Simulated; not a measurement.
The system is YbNi2.

```
Yb Ni
1.0
     0.00000    3.54950    3.54950
     3.54950    0.00000    3.54950
     3.54950    3.54950    0.00000
Yb Ni
2 4
Direct
  0.75000 0.75000 0.75000
  0.50000 0.50000 0.50000
  0.12500 0.62500 0.12500
  0.12500 0.12500 0.62500
  0.62500 0.12500 0.12500
  0.12500 0.12500 0.12500
```

Program: an electronic-structure code. Alike in all runs: task band structure; potentials or basis built-in PAW; spin collinear, ferromagnetic start; cell as given; k mesh 7 × 7 × 7; smearing fermi-dirac 0.05 eV.

Problem. Order these runs on this cell by their pressure, lowest first.
A. level LDA; cutoff (eV) 420
B. level r2SCAN; cutoff (eV) 500
C. level PBEsol; cutoff (eV) 420

Solution. A (-9.8 GPa), C (-4.7 GPa), B (-2.3 GPa).

Caveats: the PAW data sets come from PBE, with cores solved anew for the run's functional, which leaves a small shift of forces and pressure; the starting moments weren't kept (some runs); the magnetic or orbital state may not be the lowest (some runs).

Wall times with 6 atoms in the input: PBEsol band structure, 62 s; LDA band structure, 75 s; r2SCAN band structure, 2.2 min. They ran on 2 threads of Arm Neoverse V2. Each time covers all that its run computed. The hosts were shared, and the program was a development build.
